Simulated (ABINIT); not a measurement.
# TiCo3 (Pm-3m) in ABINIT: notebook

One crystal, TiCo3, is run at these levels: LDA, PBEsol; tasks: equation of state.

Program: ABINIT 10.8.3 (patched build). These are calculated values, not measurements. Logs are shortened: lines on timing, memory, paths and dates and some standing lists are left out, and cuts for length are marked. The log counts tension as positive stress, the text compression.

**1. The structure**

Symmetry: Pm-3m, No. 221, cubic system. Conventional cell: a = 3.571 Å, b = 3.571 Å, c = 3.571 Å, α = 90.00°, β = 90.00°, γ = 90.00°. Co (site symmetry 4/mmm) has 8 Co at 2.53 Å and 4 Ti at 2.53 Å as nearest neighbours. Ti (site symmetry m-3m) has 12 Co at 2.53 Å as nearest neighbours.

**2. Equation of state, LDA, collinear spin, ferromagnetic start**

Contents of run.abi:

```
# Datasets: one volume each
ndtset 7
scalecart1 3*0.9795861087
scalecart2 3*0.9864848297
scalecart3 3*0.9932883884
scalecart4 3*1.0000000000
scalecart5 3*1.0066227096
scalecart6 3*1.0131594038
scalecart7 3*1.0196128224

# Pseudopotentials
pp_dirpath "./"
pseudos "Co.LDA_PW-JTH.xml, Ti.LDA_PW-JTH.xml"

# Structure
acell 3.571 3.571 3.571 Angstrom
rprim
     1.0000000000     0.0000000000     0.0000000000
     0.0000000000     1.0000000000     0.0000000000
     0.0000000000     0.0000000000     1.0000000000
ntypat 2
znucl 27 22
natom 4
typat 1 1 1 2
xred
     0.5000000000     0.5000000000     0.0000000000
     0.5000000000     0.0000000000     0.5000000000
     0.0000000000     0.5000000000     0.5000000000
     0.0000000000     0.0000000000     0.0000000000

# Plane-wave basis
ecut 26.0
pawecutdg 48.0

# k points
kptopt 1
ngkpt 7 7 7
nshiftk 1
shiftk 0.0 0.0 0.0

# Exchange and correlation
ixc 7

# Bands and occupations
nband 40
occopt 3
tsmear 0.05 eV

# Spin
nsppol 2
spinat
     0.0000000000     0.0000000000     2.0000000000
     0.0000000000     0.0000000000     2.0000000000
     0.0000000000     0.0000000000     2.0000000000
     0.0000000000     0.0000000000     1.0000000000

# SCF cycle
nstep 100
tolvrs 1.0e-9

# Output
iomode 3
prtwf 0
prtden 0
prteig 0
prtebands 0
enunit 1
```

Potentials or basis: JTH PAW LDA v2.0.

The run is started by

```console
mpirun --bind-to none -np 4 abinit run.abi > log 2>&1
```

run.abo:

```text
.Version 10.8.3 of ABINIT
 DATASET    1 : space group Pm -3 m (#221); Bravais cP (primitive cubic)
================================================================================
 Values of the parameters that define the memory need for DATASET  1.
     intxc =       0    ionmov =       0      iscf =      17    lmnmax =      18
     lnmax =       6     mgfft =      32  mpssoang =       3    mqgrid =    3001
     natom =       4  nloc_mem =       2    nspden =       2   nspinor =       1
    nsppol =       2      nsym =      48    n1xccc =       1    ntypat =       2
    occopt =       3   xclevel =       1
       mpw =        1841          nfft =       32768          nkpt =          20
Pmy_natom=         1
 PAW method is used; the additional fine FFT grid is defined by:
   mgfftf=        45    nfftf =     91125
================================================================================
================================================================================
[... 77 lines left out ...]
================================================================================
 Values of the parameters that define the memory need for DATASET  7.
     intxc =       0    ionmov =       0      iscf =      17    lmnmax =      18
     lnmax =       6     mgfft =      32  mpssoang =       3    mqgrid =    3001
     natom =       4  nloc_mem =       2    nspden =       2   nspinor =       1
    nsppol =       2      nsym =      48    n1xccc =       1    ntypat =       2
    occopt =       3   xclevel =       1
       mpw =        2078          nfft =       32768          nkpt =          20
Pmy_natom=         1
 PAW method is used; the additional fine FFT grid is defined by:
   mgfftf=        45    nfftf =     91125
================================================================================
================================================================================

--------------------------------------------------------------------------------
------------- Echo of variables that govern the present computation ------------
--------------------------------------------------------------------------------
 -outvars: echo values of preprocessed input variables --------
            acell      6.7482119956E+00  6.7482119956E+00  6.7482119956E+00 Bohr
              amu      5.89332000E+01  4.78800000E+01
             ecut      2.60000000E+01 Hartree
           enunit           1
              ixc           7
           jdtset        1    2    3    4    5    6    7
         kptrlatt        7    0    0      0    7    0      0    0    7
          kptrlen1     4.62731831E+01
          kptrlen2     4.65990613E+01
          kptrlen3     4.69204443E+01
          kptrlen4     4.72374840E+01
          kptrlen5     4.75503241E+01
          kptrlen6     4.78591011E+01
          kptrlen7     4.81639444E+01
            natom           4
            nband          40
           ndtset           7
            ngfft          32      32      32
          ngfftdg          45      45      45
             nkpt          20
           nspden           2
           nsppol           2
            nstep         100
             nsym          48
           ntypat           2
           occopt           3
        pawecutdg      4.80000000E+01 Hartree
           prtden           0
        prtebands           0
           prteig           0
            prtwf           0
            rprim1     9.7958610870E-01  0.0000000000E+00  0.0000000000E+00
                       0.0000000000E+00  9.7958610870E-01  0.0000000000E+00
                       0.0000000000E+00  0.0000000000E+00  9.7958610870E-01
            rprim2     9.8648482970E-01  0.0000000000E+00  0.0000000000E+00
                       0.0000000000E+00  9.8648482970E-01  0.0000000000E+00
                       0.0000000000E+00  0.0000000000E+00  9.8648482970E-01
            rprim3     9.9328838840E-01  0.0000000000E+00  0.0000000000E+00
                       0.0000000000E+00  9.9328838840E-01  0.0000000000E+00
                       0.0000000000E+00  0.0000000000E+00  9.9328838840E-01
            rprim4     1.0000000000E+00  0.0000000000E+00  0.0000000000E+00
                       0.0000000000E+00  1.0000000000E+00  0.0000000000E+00
                       0.0000000000E+00  0.0000000000E+00  1.0000000000E+00
            rprim5     1.0066227096E+00  0.0000000000E+00  0.0000000000E+00
                       0.0000000000E+00  1.0066227096E+00  0.0000000000E+00
                       0.0000000000E+00  0.0000000000E+00  1.0066227096E+00
            rprim6     1.0131594038E+00  0.0000000000E+00  0.0000000000E+00
[... 123 lines left out ...]

--- Pseudopotential description ------------------------------------------------
- pspini: atom type   1  psp file is ./Co.LDA_PW-JTH.xml
 Pseudopotential format is: paw10
 basis_size (lnmax)=  6 (lmn_size= 18), orbitals=   0   0   1   1   2   2
 Spheres core radius: rc_sph= 2.10903434
 Shapefunction is SIN type: shapef(r)=[sin(pi*r/rshp)/(pi*r/rshp)]**2
 Radius for shape functions =  1.60384542
 Compensation charge density is not taken into account in XC energy/potential

- pspini: atom type   2  psp file is ./Ti.LDA_PW-JTH.xml
 Pseudopotential format is: paw10
 basis_size (lnmax)=  6 (lmn_size= 18), orbitals=   0   0   1   1   2   2
 Spheres core radius: rc_sph= 2.30802695
 Shapefunction is BESSEL type: shapef(r,l)=aa(1,l)*jl(q(1,l)*r)+aa(2,l)*jl(q(2,l)*r)
 Radius for shape functions =  2.01037111
 Compensation charge density is not taken into account in XC energy/potential

   4.32621769E+03                                ecore*ucvol(ha*bohr**3)
--------------------------------------------------------------------------------

================================================================================

--- !BeginCycle
iteration_state: {dtset: 1, }
solver: {iscf: 17, nstep: 100, nline: 4, wfoptalg: 10, }
tolerances: {tolvrs: 1.00E-09, }
...
[... 1169 lines left out ...]
     iter   Etot(hartree)      deltaE(h)  residm     nres2   difmagsph maxmagsph
 ETOT  1  -488.69715628048    -4.887E+02 1.602E+01 3.670E+02 5.028E-01 5.028E-01
 ETOT  2  -500.21020959551    -1.151E+01 3.627E-01 1.233E+03 4.201E-01 8.277E-02
 ETOT  3  -498.58385904452     1.626E+00 6.277E-01 9.831E+01 4.881E-01 5.709E-01
 ETOT  4  -498.39205097640     1.918E-01 7.525E-01 5.319E+01 1.638E-01 6.184E-01
 ETOT  5  -498.42890391792    -3.685E-02 1.473E-01 8.223E+01 1.605E-01 6.121E-01
 ETOT  6  -498.38827368484     4.063E-02 4.373E-02 2.100E+01 1.207E-01 6.456E-01
 ETOT  7  -498.38043972587     7.834E-03 1.999E-02 3.575E-01 5.571E-02 6.585E-01
 ETOT  8  -498.38290874940    -2.469E-03 2.350E-03 3.572E-01 6.271E-03 6.647E-01
 ETOT  9  -498.38288619594     2.255E-05 1.762E-03 8.070E-01 2.047E-02 6.852E-01
 ETOT 10  -498.38280369284     8.250E-05 9.021E-04 5.888E-01 7.379E-03 6.926E-01
[... 80 further cycles ...]
 ETOT 91  -498.38225725890    -3.243E-06 4.215E-05 1.947E-04 1.117E-01 4.373E-01
 ETOT 92  -498.38225408651     3.172E-06 2.894E-05 3.382E-05 8.954E-02 3.478E-01
 ETOT 93  -498.38224128920     1.280E-05 2.287E-05 8.361E-04 7.753E-02 2.702E-01
 ETOT 94  -498.38224738402    -6.095E-06 4.089E-07 5.625E-04 6.840E-03 2.771E-01
 ETOT 95  -498.38224709140     2.926E-07 4.865E-08 6.256E-04 1.386E-03 2.757E-01
 ETOT 96  -498.38224512263     1.969E-06 2.013E-07 8.519E-04 6.888E-03 2.688E-01
 ETOT 97  -498.38224913122    -4.009E-06 4.453E-05 2.734E-05 1.074E-01 3.762E-01
 ETOT 98  -498.38226261819    -1.349E-05 2.421E-05 8.114E-04 7.426E-02 4.505E-01
 ETOT 99  -498.38225970535     2.913E-06 3.336E-06 1.983E-04 3.202E-02 4.185E-01
 ETOT  100  -498.38226961960    -9.914E-06 5.566E-06 7.400E-04 4.792E-02 4.664E-01

 Cartesian components of stress tensor (hartree/bohr^3)
  sigma(1 1)=  7.31879046E-04  sigma(3 2)=  0.00000000E+00
  sigma(2 2)=  7.31879046E-04  sigma(3 1)=  0.00000000E+00
  sigma(3 3)=  7.31879046E-04  sigma(2 1)=  0.00000000E+00

 scprqt:  WARNING -
  nstep=  100 was not enough SCF cycles to converge;
  density residual=  7.400E-04 exceeds tolvrs=  1.000E-09

--- !ResultsGS
iteration_state: {dtset: 6, }
comment   : Summary of ground state results
lattice_vectors:
- [  6.8370144,   0.0000000,   0.0000000, ]
- [  0.0000000,   6.8370144,   0.0000000, ]
- [  0.0000000,   0.0000000,   6.8370144, ]
lattice_lengths: [   6.83701,    6.83701,    6.83701, ]
lattice_angles: [ 90.000,  90.000,  90.000, ] # degrees, (23, 13, 12)
lattice_volume:   3.1959464E+02
convergence: {deltae: -9.914E-06, res2:  7.400E-04, residm:  5.566E-06, diffor: null, }
etotal    :  -4.98382270E+02
entropy   :   0.00000000E+00
fermie    :   4.44348977E-01
cartesian_stress_tensor: # hartree/bohr^3
- [  7.31879046E-04,   0.00000000E+00,   0.00000000E+00, ]
[... 385 lines left out ...]
-Cartesian components of stress tensor (GPa)         [Pressure= -2.4689E+01 GPa]
- sigma(1 1)=  2.46893452E+01  sigma(3 2)=  0.00000000E+00
- sigma(2 2)=  2.46893452E+01  sigma(3 1)=  0.00000000E+00
- sigma(3 3)=  2.46893452E+01  sigma(2 1)=  0.00000000E+00

== END DATASET(S) ==============================================================
================================================================================

 -outvars: echo values of variables after computation  --------
            acell      6.7482119956E+00  6.7482119956E+00  6.7482119956E+00 Bohr
           etotal1    -4.9839509758E+02
           etotal2    -4.9839432720E+02
           etotal3    -4.9839255408E+02
           etotal4    -4.9838988628E+02
           etotal5    -4.9838625390E+02
           etotal6    -4.9838226962E+02
           etotal7    -4.9837724971E+02
            fcart1    -0.0000000000E+00 -0.0000000000E+00 -0.0000000000E+00
                      -0.0000000000E+00 -0.0000000000E+00 -0.0000000000E+00
                      -0.0000000000E+00 -0.0000000000E+00 -0.0000000000E+00
                      -0.0000000000E+00 -0.0000000000E+00 -0.0000000000E+00
            fcart2    -0.0000000000E+00 -0.0000000000E+00 -0.0000000000E+00
                      -0.0000000000E+00 -0.0000000000E+00 -0.0000000000E+00
                      -0.0000000000E+00 -0.0000000000E+00 -0.0000000000E+00
                      -0.0000000000E+00 -0.0000000000E+00 -0.0000000000E+00
            fcart3    -0.0000000000E+00 -0.0000000000E+00 -0.0000000000E+00
                      -0.0000000000E+00 -0.0000000000E+00 -0.0000000000E+00
[... 66 lines left out ...]
                       1.7855000000E+00  0.0000000000E+00  1.7855000000E+00
                       0.0000000000E+00  1.7855000000E+00  1.7855000000E+00
                       0.0000000000E+00  0.0000000000E+00  0.0000000000E+00
           xangst5     1.7973248480E+00  1.7973248480E+00  0.0000000000E+00
                       1.7973248480E+00  0.0000000000E+00  1.7973248480E+00
                       0.0000000000E+00  1.7973248480E+00  1.7973248480E+00
                       0.0000000000E+00  0.0000000000E+00  0.0000000000E+00
           xangst6     1.8089961155E+00  1.8089961155E+00  0.0000000000E+00
                       1.8089961155E+00  0.0000000000E+00  1.8089961155E+00
                       0.0000000000E+00  1.8089961155E+00  1.8089961155E+00
                       0.0000000000E+00  0.0000000000E+00  0.0000000000E+00
           xangst7     1.8205186944E+00  1.8205186944E+00  0.0000000000E+00
                       1.8205186944E+00  0.0000000000E+00  1.8205186944E+00
                       0.0000000000E+00  1.8205186944E+00  1.8205186944E+00
                       0.0000000000E+00  0.0000000000E+00  0.0000000000E+00
             xred      5.0000000000E-01  5.0000000000E-01  0.0000000000E+00
                       5.0000000000E-01  0.0000000000E+00  5.0000000000E-01
                       0.0000000000E+00  5.0000000000E-01  5.0000000000E-01
                       0.0000000000E+00  0.0000000000E+00  0.0000000000E+00
 Calculation completed.
```

Wall time 7.7 min (4 MPI ranks of Intel Xeon 6975P-C (Granite Rapids), shared host); peak memory 0.6 GiB.

Results:

```
Equilibrium volume : outside the volumes run
```

Energy against volume, from the lowest point:
```tsv
volume (Å³/atom)	energy (meV/atom)
10.701	0.00
10.929	5.24
11.157	17.30
11.384	35.45
11.612	60.16
11.840	87.27
12.067	121.42
```

**3. Equation of state, PBEsol, collinear spin, ferromagnetic start**

run.abi: that of step 2 with these lines changed.

```diff
@@ -12,3 +12,3 @@
 pp_dirpath "./"
-pseudos "Co.LDA_PW-JTH.xml, Ti.LDA_PW-JTH.xml"
+pseudos "Co.GGA_PBE-JTH.xml, Ti.GGA_PBE-JTH.xml"
 
@@ -33,2 +33,3 @@
 pawecutdg 48.0
+pawxcdev 0
 
@@ -36,3 +37,3 @@
 kptopt 1
-ngkpt 7 7 7
+ngkpt 5 5 5
 nshiftk 1
@@ -41,3 +42,3 @@
 # Exchange and correlation
-ixc 7
+ixc -116133
```

Potentials or basis: JTH PAW PBE v2.0.

The run is started by

```console
mpirun --bind-to none -np 4 abinit run.abi > log 2>&1
```

run.abo:

```text
.Version 10.8.3 of ABINIT
 DATASET    1 : space group Pm -3 m (#221); Bravais cP (primitive cubic)
================================================================================
 Values of the parameters that define the memory need for DATASET  1.
     intxc =       0    ionmov =       0      iscf =      17    lmnmax =      18
     lnmax =       6     mgfft =      32  mpssoang =       3    mqgrid =    3001
     natom =       4  nloc_mem =       2    nspden =       2   nspinor =       1
    nsppol =       2      nsym =      48    n1xccc =       1    ntypat =       2
    occopt =       3   xclevel =       2
       mpw =        1845          nfft =       32768          nkpt =          10
Pmy_natom=         1
 PAW method is used; the additional fine FFT grid is defined by:
   mgfftf=        45    nfftf =     91125
================================================================================
================================================================================
[... 77 lines left out ...]
================================================================================
 Values of the parameters that define the memory need for DATASET  7.
     intxc =       0    ionmov =       0      iscf =      17    lmnmax =      18
     lnmax =       6     mgfft =      32  mpssoang =       3    mqgrid =    3001
     natom =       4  nloc_mem =       2    nspden =       2   nspinor =       1
    nsppol =       2      nsym =      48    n1xccc =       1    ntypat =       2
    occopt =       3   xclevel =       2
       mpw =        2077          nfft =       32768          nkpt =          10
Pmy_natom=         1
 PAW method is used; the additional fine FFT grid is defined by:
   mgfftf=        45    nfftf =     91125
[... 1736 lines left out ...]
           etotal2    -4.9758827323E+02
           etotal3    -4.9758879782E+02
           etotal4    -4.9758808825E+02
           etotal5    -4.9758635278E+02
           etotal6    -4.9758542409E+02
           etotal7    -4.9758290485E+02
            fcart1    -0.0000000000E+00 -0.0000000000E+00 -0.0000000000E+00
                      -0.0000000000E+00 -0.0000000000E+00 -0.0000000000E+00
                      -0.0000000000E+00 -0.0000000000E+00 -0.0000000000E+00
                      -0.0000000000E+00 -0.0000000000E+00 -0.0000000000E+00
            fcart2    -0.0000000000E+00 -0.0000000000E+00 -0.0000000000E+00
                      -0.0000000000E+00 -0.0000000000E+00 -0.0000000000E+00
                      -0.0000000000E+00 -0.0000000000E+00 -0.0000000000E+00
                      -0.0000000000E+00 -0.0000000000E+00 -0.0000000000E+00
            fcart3    -0.0000000000E+00 -0.0000000000E+00 -0.0000000000E+00
                      -0.0000000000E+00 -0.0000000000E+00 -0.0000000000E+00
[... 66 lines left out ...]
                       1.7855000000E+00  0.0000000000E+00  1.7855000000E+00
                       0.0000000000E+00  1.7855000000E+00  1.7855000000E+00
                       0.0000000000E+00  0.0000000000E+00  0.0000000000E+00
           xangst5     1.7973248480E+00  1.7973248480E+00  0.0000000000E+00
                       1.7973248480E+00  0.0000000000E+00  1.7973248480E+00
                       0.0000000000E+00  1.7973248480E+00  1.7973248480E+00
                       0.0000000000E+00  0.0000000000E+00  0.0000000000E+00
           xangst6     1.8089961155E+00  1.8089961155E+00  0.0000000000E+00
                       1.8089961155E+00  0.0000000000E+00  1.8089961155E+00
                       0.0000000000E+00  1.8089961155E+00  1.8089961155E+00
                       0.0000000000E+00  0.0000000000E+00  0.0000000000E+00
           xangst7     1.8205186944E+00  1.8205186944E+00  0.0000000000E+00
                       1.8205186944E+00  0.0000000000E+00  1.8205186944E+00
                       0.0000000000E+00  1.8205186944E+00  1.8205186944E+00
                       0.0000000000E+00  0.0000000000E+00  0.0000000000E+00
             xred      5.0000000000E-01  5.0000000000E-01  0.0000000000E+00
                       5.0000000000E-01  0.0000000000E+00  5.0000000000E-01
                       0.0000000000E+00  5.0000000000E-01  5.0000000000E-01
                       0.0000000000E+00  0.0000000000E+00  0.0000000000E+00
 Calculation completed.
```

Wall time 5.5 min (4 MPI ranks of Intel Xeon 6975P-C (Granite Rapids), shared host); peak memory 0.6 GiB.

Results:

```
Equilibrium volume : outside the volumes run
```

Energy against volume, from the lowest point:
| volume (Å³/atom) | energy (meV/atom) |
| --- | --- |
| 10.701 | 0.00 |
| 10.929 | 5.96 |
| 11.157 | 2.39 |
| 11.384 | 7.22 |
| 11.612 | 19.02 |
| 11.840 | 25.34 |
| 12.067 | 42.48 |

Caveat: the PAW data sets were made with another functional, which shifts forces and pressure a little.
